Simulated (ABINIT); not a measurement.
# MgB2 (P6/mmm) in ABINIT: settings compared, part 2 of 2

ABINIT 10.8.3 (patched build). Earlier steps stand in the parts before.

## Step 3: Band structure, PBE

Input file run.abi:

```
ndtset 2

pp_dirpath "./"
pseudos "Mg.GGA_PBE-JTH.xml, B.GGA_PBE-JTH.xml"

acell 5.8298050945 5.8298050945 6.6575051371
rprim
     1.0000000000     0.0000000000     0.0000000000
    -0.5000000000     0.8660254038     0.0000000000
     0.0000000000     0.0000000000     1.0000000000
ntypat 2
znucl 12 5
natom 3
typat 1 2 2
xred
     0.0000000000     0.0000000000     0.0000000000
     0.6666666667     0.3333333333     0.5000000000
     0.3333333333     0.6666666667     0.5000000000

ecut 15.0
pawecutdg 30.0

ixc 11

occopt 3
tsmear 0.05 eV

nstep 100

iomode 3
prtwf 0
prteig 0
prtebands 0
enunit 1
prtden1 1

kptopt1 1
ngkpt1 10 10 8
nshiftk1 1
shiftk1 0.0 0.0 0.0
nband1 12
tolvrs1 1.0e-9

iscf2 -2
getden2 1
nband2 16
nbdbuf2 2
tolwfr2 1.0e-12
kptopt2 -7
ndivsm2 6
prteig2 1
kptbounds2
     0.0000000000     0.0000000000     0.0000000000
     0.5000000000     0.0000000000     0.0000000000
     0.3333333333     0.3333333333     0.0000000000
     0.0000000000     0.0000000000     0.0000000000
     0.0000000000     0.0000000000     0.5000000000
     0.5000000000     0.0000000000     0.5000000000
     0.3333333333     0.3333333333     0.5000000000
     0.0000000000     0.0000000000     0.5000000000
```

Potentials or basis: JTH PAW PBE v2.0.

Launch:

```bash
$ abinit run.abi > log 2>&1
```

The run converged. Its results:

| Quantity | Value |
| --- | --- |
| Free energy | -1886.0295 eV |
| Band gap on the k mesh | none (metal or under the smearing width) |

Levels at the corners of the path, in eV from the Fermi level:
| point | band 5 | band 6 | band 7 | band 8 | band 9 | band 10 | band 11 | band 12 |
| --- | --- | --- | --- | --- | --- | --- | --- | --- |
| Γ | -12.45 | -2.97 | 0.33 | 0.33 | 1.61 | 6.26 | 6.26 | 8.02 |
| M | -8.56 | -7.86 | -2.20 | 0.17 | 3.03 | 3.83 | 5.28 | 7.05 |
| K | -7.29 | -7.29 | -5.88 | 1.75 | 1.75 | 6.13 | 6.13 | 8.76 |
| Γ | -12.45 | -2.97 | 0.33 | 0.33 | 1.61 | 6.26 | 6.26 | 8.02 |
| A | -11.16 | -7.46 | 0.70 | 0.70 | 6.60 | 6.60 | 7.89 | 9.79 |
| L | -7.60 | -6.94 | -3.59 | -1.91 | -1.34 | 5.65 | 8.72 | 8.86 |
| H | -6.41 | -6.41 | -5.20 | -2.04 | -2.04 | 3.51 | 11.61 | 11.84 |
| A | -11.16 | -7.46 | 0.70 | 0.70 | 6.60 | 6.60 | 7.89 | 9.79 |

Caveat: the cutoff is too short for stress, so the log's stress isn't used; the atomic spheres overlap.

## Step 4: Band structure, LDA-PZ

Changes to run.abi since step 3:

```diff
@@ -3,3 +3,3 @@
 pp_dirpath "./"
-pseudos "Mg.GGA_PBE-JTH.xml, B.GGA_PBE-JTH.xml"
+pseudos "Mg.LDA_PW-JTH.xml, B.LDA_PW-JTH.xml"
 
@@ -22,3 +22,3 @@
 
-ixc 11
+ixc 2
 
@@ -33,3 +33,2 @@
 prtebands 0
-enunit 1
 prtden1 1
```

Potentials or basis: JTH PAW LDA v2.0.

Launch:

```bash
$ abinit run.abi > log 2>&1
```

It converged, with:

* Free energy: -1884.5617 eV
* Band gap on the k mesh: none (metal or under the smearing width)

Levels at the corners of the path, in eV from the Fermi level:
| point | band 5 | band 6 | band 7 | band 8 | band 9 | band 10 | band 11 | band 12 |
| --- | --- | --- | --- | --- | --- | --- | --- | --- |
| Γ | -12.33 | -2.96 | 0.32 | 0.32 | 1.60 | 6.24 | 6.24 | 8.16 |
| M | -8.42 | -7.80 | -2.20 | 0.17 | 3.01 | 3.86 | 5.26 | 6.94 |
| K | -7.17 | -7.17 | -5.88 | 1.75 | 1.75 | 6.09 | 6.09 | 8.65 |
| Γ | -12.33 | -2.96 | 0.32 | 0.32 | 1.60 | 6.24 | 6.24 | 8.16 |
| A | -11.01 | -7.47 | 0.70 | 0.70 | 6.58 | 6.58 | 7.84 | 9.79 |
| L | -7.45 | -6.87 | -3.58 | -1.91 | -1.37 | 5.73 | 8.54 | 8.78 |
| H | -6.27 | -6.27 | -5.19 | -2.04 | -2.04 | 3.38 | 11.48 | 11.82 |
| A | -11.01 | -7.47 | 0.70 | 0.70 | 6.58 | 6.58 | 7.84 | 9.79 |

Caveat: the cutoff is too short for stress, so the log's stress isn't used; the atomic spheres overlap.

## Step 5: Band structure, PBE

Changes to run.abi since step 4:

```diff
@@ -3,9 +3,9 @@
 pp_dirpath "./"
-pseudos "Mg.LDA_PW-JTH.xml, B.LDA_PW-JTH.xml"
+pseudos "Mg.upf, B.upf"
 
-acell 5.8298050945 5.8298050945 6.6575051371
+acell 3*1.0
 rprim
-     1.0000000000     0.0000000000     0.0000000000
-    -0.5000000000     0.8660254038     0.0000000000
-     0.0000000000     0.0000000000     1.0000000000
+     5.8298050945     0.0000000000     0.0000000000
+    -2.9149025472     5.0487593110     0.0000000000
+     0.0000000000     0.0000000000     6.6575051371
 ntypat 2
@@ -19,6 +19,5 @@
 
-ecut 15.0
-pawecutdg 30.0
+ecut 1142.878222 eV
 
-ixc 2
+ixc 11
 
@@ -33,2 +32,3 @@
 prtebands 0
+enunit 1
 prtden1 1
@@ -40,3 +40,3 @@
 nband1 12
-tolvrs1 1.0e-9
+tolvrs1 1.0e-10
 
@@ -50,2 +50,3 @@
 prteig2 1
+prtvol2 -3
 kptbounds2
```

Potentials or basis: PseudoDojo NC SR PBE v0.5 standard.

Launch:

```bash
$ abinit run.abi > log 2>&1
```

It converged, with:

```
Free energy                                           : -1776.6858 eV
Pressure                                              : -0.9 GPa
Band gap on the k mesh                                : none (metal or under the smearing width)
Valence electrons inside the program's atomic spheres : Mg 8.36; B 2.65
```

Stress tensor (GPa, compression positive):
```
-0.98  0.00  0.00
 0.00 -0.98  0.00
 0.00  0.00 -0.81
```

Levels at the corners of the path, in eV from the Fermi level:
| point | band 6 | band 7 | band 8 | band 9 | band 10 | band 11 |
| --- | --- | --- | --- | --- | --- | --- |
| Γ | -2.98 | 0.32 | 0.32 | 1.62 | 6.27 | 6.27 |
| M | -7.86 | -2.22 | 0.18 | 3.03 | 3.86 | 5.28 |
| K | -7.30 | -5.88 | 1.76 | 1.76 | 6.13 | 6.13 |
| Γ | -2.98 | 0.32 | 0.32 | 1.62 | 6.27 | 6.27 |
| A | -7.47 | 0.69 | 0.69 | 6.63 | 6.63 | 7.89 |
| L | -6.95 | -3.60 | -1.92 | -1.33 | 5.67 | 8.72 |
| H | -6.40 | -5.21 | -2.05 | -2.05 | 3.52 | 11.61 |
| A | -7.47 | 0.69 | 0.69 | 6.63 | 6.63 | 7.89 |

## Step 6: Equation of state, LDA

Input file run.abi:

```
# Datasets: one volume each
ndtset 7
getwfk -1
scalecart1 3*0.9795861087
scalecart2 3*0.9864848297
scalecart3 3*0.9932883884
scalecart4 3*1.0000000000
scalecart5 3*1.0066227096
scalecart6 3*1.0131594038
scalecart7 3*1.0196128224

# Pseudopotentials
pp_dirpath "./"
pseudos "Mg.hgh, B.hgh"

# Structure
acell 3*1.0
rprim
     5.8298050945     0.0000000000     0.0000000000
    -2.9149025472     5.0487593110     0.0000000000
     0.0000000000     0.0000000000     6.6575051371
ntypat 2
znucl 12 5
natom 3
typat 1 2 2
xred
     0.0000000000     0.0000000000     0.0000000000
     0.6666666667     0.3333333333     0.5000000000
     0.3333333333     0.6666666667     0.5000000000

# Plane-wave basis
ecut 26.0

# k points
kptopt 1
ngkpt 10 10 8
nshiftk 1
shiftk 0.0 0.0 0.0

# Exchange and correlation
ixc 7

# Bands and occupations
nband 8
occopt 3
tsmear 0.05 eV

# SCF cycle
nstep 100
tolvrs 1.0e-10

# Output
iomode 3
prtwf 1
prtden 0
prteig 0
prtebands 0
enunit 1
```

Potentials or basis: HGH LDA.

Launch:

```bash
$ abinit run.abi > log 2>&1
```

It converged, with:

```yaml
Equilibrium_volume: "9.08 Å³/atom (rough: see the caveat)"
Bulk_modulus_at_fixed_shape_and_positions: 153 GPa (rough)
```

Energy against volume, from the lowest point:
```tsv
volume (Å³/atom)	energy (meV/atom)
9.098	0.00
9.292	2.26
9.485	8.21
9.679	17.40
9.873	29.56
10.066	44.66
10.260	62.20
```

Caveat: the cutoff is too short for stress, so the log's stress isn't used; pressures at fixed basis lie under the slope of the energies; the minimum lies near or beyond the end of the volumes run; the cell was scaled at fixed shape and fractional positions, which overstates the stiffness of a crystal with free parameters, most of all of layers and chains; HGH potentials are hard and often keep d shells in the core, so these values are rough.

## Step 7: Overview

| task | level | potentials or basis | cutoff (eV) | dispersion computed by | fine-grid cutoff | gap on the mesh (eV) |
| --- | --- | --- | --- | --- | --- | --- |
| equation of state | PBE+D4 | JTH PAW PBE v2.0 | 408 | dftd4 4.3.1 | 816.342 eV | - |
| band structure | PBE | JTH PAW PBE v2.0 | 408 | - | 816.342 eV | none |
| band structure | LDA-PZ | JTH PAW LDA v2.0 | 408 | - | 816.342 eV | none |
| band structure | PBE | PseudoDojo NC SR PBE v0.5 standard | 1143 | - | - | none |

Alike in all rows: no spin polarisation; cell as given; k mesh 10 × 10 × 8; smearing fermi-dirac 0.05 eV.

Caveats: the atomic spheres overlap (some runs); pressures at fixed basis lie under the slope of the energies (some runs); the cell was scaled at fixed shape and fractional positions, which overstates the stiffness of a crystal with free parameters, most of all of layers and chains (some runs).

Absolute energies hang on the potentials; compare differences alone.
